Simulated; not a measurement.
## YSb under changes of volume

One of the cells (29.647 Å³/atom); the others are scaled copies at fixed shape and fractional positions:

```
CELL_PARAMETERS angstrom
0.00000 3.09500 3.09500
3.09500 0.00000 3.09500
3.09500 3.09500 0.00000
ATOMIC_POSITIONS crystal
Sb 0.00000 0.00000 0.00000
Y 0.50000 0.50000 0.50000
```

| Quantity | Value |
| --- | --- |
| Program | unnamed code |
| Functional | PBE |
| Potentials or basis | all-electron LAPW, scalar-relativistic |
| Cutoff | 198 eV (chosen from the basis error) |
| Basis error allowed | 0.0005 eV/atom |
| k mesh | 8 × 8 × 8 |
| Occupations | fermi-dirac, width 0.05 eV |
| Spin | no spin polarisation |

```tsv
volume (Å³/atom)	energy over the lowest point (meV/atom)	pressure (GPa)
27.868	28.07	4.8
28.461	13.25	3.2
29.054	4.07	1.8
29.647	0.00	0.5
30.240	?	?
30.833	5.29	-1.8
31.426	13.80	-2.8
```

Question: What does the run at 30.240 Å³/atom give?

Answer: Energy over the lowest point 0.55 meV/atom; pressure -0.7 GPa.

Worked out: A Birch-Murnaghan fit of order 3 (a polynomial in V^(-2/3)) to the other rows has its minimum at 29.87 Å³/atom with B0 = V·E''(V) = 61 GPa and B' = 4.0. It gives 0.55 meV/atom at 30.240 Å³/atom, against the run's 0.55, and -dE/dV = -0.7 GPa, against -0.7.

Energies are extrapolated to zero smearing.

Run times: 7 timed runs behind this (PBE single point; inputs of 2 atoms) needed 7 to 17 s of wall time each (median 7.2 s), on one thread of Intel Xeon Platinum 8375C (Ice Lake). Launch command: `dft run input.yaml --threads 1 --pin off --max-ram 2560MiB --backend cpu --events-out ev --progress --plain --runs-dir out`. The hosts were shared, so the times are rough. The program was a development build.
